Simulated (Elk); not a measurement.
Files that Elk wrote for PrZn, in atomic units. Method: Elk 11.2.3 with local patches, DFT, PBE, all-electron APW+lo, Dirac cores, scalar-relativistic bands.

```xyz
2
Lattice="3.7029 0.0000 0.0000 0.0000 3.7029 0.0000 0.0000 0.0000 3.7029" Properties=species:S:1:pos:R:3 pbc="T T T"
Pr    0.0000    0.0000    0.0000
Zn    1.8514    1.8514    1.8514
```

The cell is the one relaxed in the Materials Project (mp-460), not relaxed further here; entries there can be hypothetical.

Sampling and basis: a Γ-centred 9×9×9 k mesh, Fermi–Dirac smearing of 0.0272 eV, R·Kmax = 8 on the mean sphere radius, lmax = 10, spin-polarised from start moments Pr1 up, ending with a cell moment of 2.79 μB; no run of a second program bears this one out, and levels, gaps and moments can depend on Elk's basis and start.

Semilocal functionals without a Hubbard term describe localised f shells poorly; where the shell is localised, the real material differs.

LINENGY.OUT

```
Species : 1 (Pr), atom : 1
 APW functions :
  l = 0, energy derivative = 0 :   0.1500000000    
  l = 1, energy derivative = 0 :   0.1500000000    
  l = 2, energy derivative = 0 :   0.1500000000    
  l = 3, energy derivative = 0 :   0.1500000000    
  l = 4, energy derivative = 0 :   0.1500000000    
  l = 5, energy derivative = 0 :   0.1500000000    
  l = 6, energy derivative = 0 :   0.1500000000    
  l = 7, energy derivative = 0 :   0.1500000000    
  l = 8, energy derivative = 0 :   0.1500000000    
  l = 9, energy derivative = 0 :   0.1500000000    
  l = 10, energy derivative = 0 :   0.1500000000    
 local-orbital functions :
  l.o. = 1, l = 0, energy derivative = 0 :   0.1500000000    
  l.o. = 1, l = 0, energy derivative = 1 :   0.1500000000    
  l.o. = 2, l = 1, energy derivative = 0 :   0.1500000000    
  l.o. = 2, l = 1, energy derivative = 1 :   0.1500000000    
  l.o. = 3, l = 2, energy derivative = 0 :   0.1500000000    
  l.o. = 3, l = 2, energy derivative = 1 :   0.1500000000    
  l.o. = 4, l = 3, energy derivative = 0 :   0.1500000000    
  l.o. = 4, l = 3, energy derivative = 1 :   0.1500000000    
  l.o. = 5, l = 0, energy derivative = 0 :   0.1500000000    
  l.o. = 5, l = 0, energy derivative = 0 :   -1.032894205    
  l.o. = 6, l = 1, energy derivative = 0 :   0.1500000000    
  l.o. = 6, l = 1, energy derivative = 0 :  -0.3517312719    
  l.o. = 7, l = 3, energy derivative = 0 :   0.1500000000    
  l.o. = 7, l = 3, energy derivative = 1 :   0.1500000000    
  l.o. = 7, l = 3, energy derivative = 2 :   0.1500000000    
Species : 2 (Zn), atom : 1
 APW functions :
  l = 0, energy derivative = 0 :   0.1500000000    
  l = 1, energy derivative = 0 :   0.1500000000    
  l = 2, energy derivative = 0 :   0.1500000000    
  l = 3, energy derivative = 0 :   0.1500000000    
  l = 4, energy derivative = 0 :   0.1500000000    
  l = 5, energy derivative = 0 :   0.1500000000    
  l = 6, energy derivative = 0 :   0.1500000000    
  l = 7, energy derivative = 0 :   0.1500000000    
  l = 8, energy derivative = 0 :   0.1500000000    
  l = 9, energy derivative = 0 :   0.1500000000    
  l = 10, energy derivative = 0 :   0.1500000000    
 local-orbital functions :
  l.o. = 1, l = 0, energy derivative = 0 :   0.1500000000    
  l.o. = 1, l = 0, energy derivative = 1 :   0.1500000000    
  l.o. = 2, l = 1, energy derivative = 0 :   0.1500000000    
  l.o. = 2, l = 1, energy derivative = 1 :   0.1500000000    
  l.o. = 3, l = 2, energy derivative = 0 :   0.1500000000    
  l.o. = 3, l = 2, energy derivative = 1 :   0.1500000000    
  l.o. = 4, l = 1, energy derivative = 0 :   0.1500000000    
  l.o. = 4, l = 1, energy derivative = 0 :   -2.677996354    
  l.o. = 5, l = 2, energy derivative = 0 :   0.1500000000    
  l.o. = 5, l = 2, energy derivative = 0 :   0.2086955146E-01
  l.o. = 6, l = 2, energy derivative = 0 :   0.1500000000    
  l.o. = 6, l = 2, energy derivative = 1 :   0.1500000000    
  l.o. = 6, l = 2, energy derivative = 2 :   0.1500000000
```

EVALCORE.OUT

```
Species :    1 (Pr), atom :    1
 n =  1, l =  0, k =  1 :   -1535.070721    
 n =  2, l =  0, k =  1 :   -246.5938493    
 n =  2, l =  1, k =  1 :   -233.0234984    
 n =  2, l =  1, k =  2 :   -215.3020527    
 n =  3, l =  0, k =  1 :   -52.98735294    
 n =  3, l =  1, k =  1 :   -47.21941998    
 n =  3, l =  1, k =  2 :   -43.70886369    
 n =  3, l =  2, k =  2 :   -33.65035109    
 n =  3, l =  2, k =  3 :   -32.89397630    
 n =  4, l =  0, k =  1 :   -10.29362206    
 n =  4, l =  1, k =  1 :   -8.133378686    
 n =  4, l =  1, k =  2 :   -7.374378552    
 n =  4, l =  2, k =  2 :   -3.826326449    
 n =  4, l =  2, k =  3 :   -3.692509970    
Species :    2 (Zn), atom :    1
 n =  1, l =  0, k =  1 :   -349.5951433    
 n =  2, l =  0, k =  1 :   -42.17393111    
 n =  2, l =  1, k =  1 :   -37.09417493    
 n =  2, l =  1, k =  2 :   -36.21682788    
 n =  3, l =  0, k =  1 :   -4.362899976
```

LSJ.OUT

```
Expectation values are computed only over the muffin-tin
Species : 1 (Pr)
 atom : 1
  L :  -0.7081928412E-17 -0.1195678305E-16 -0.7216161669E-15
  S :    0.000000000       0.000000000       1.189479217    
  J :  -0.7081928412E-17 -0.1195678305E-16   1.189479217    
Species : 2 (Zn)
 atom : 1
  L :  -0.1164241663E-17 -0.2726294745E-17 -0.4442874156E-15
  S :    0.000000000       0.000000000      0.2318938664E-01
  J :  -0.1164241663E-17 -0.2726294745E-17  0.2318938664E-01
```

The reference level, the Fermi level, lies at 0.26323 Ha. How far below it, in eV, is the 3p1/2 level of the first atom?

1292.1 eV.

Cost: the Elk run behind this (2 atoms in its input) took 4.1 min of wall time on one thread (processor not recorded).
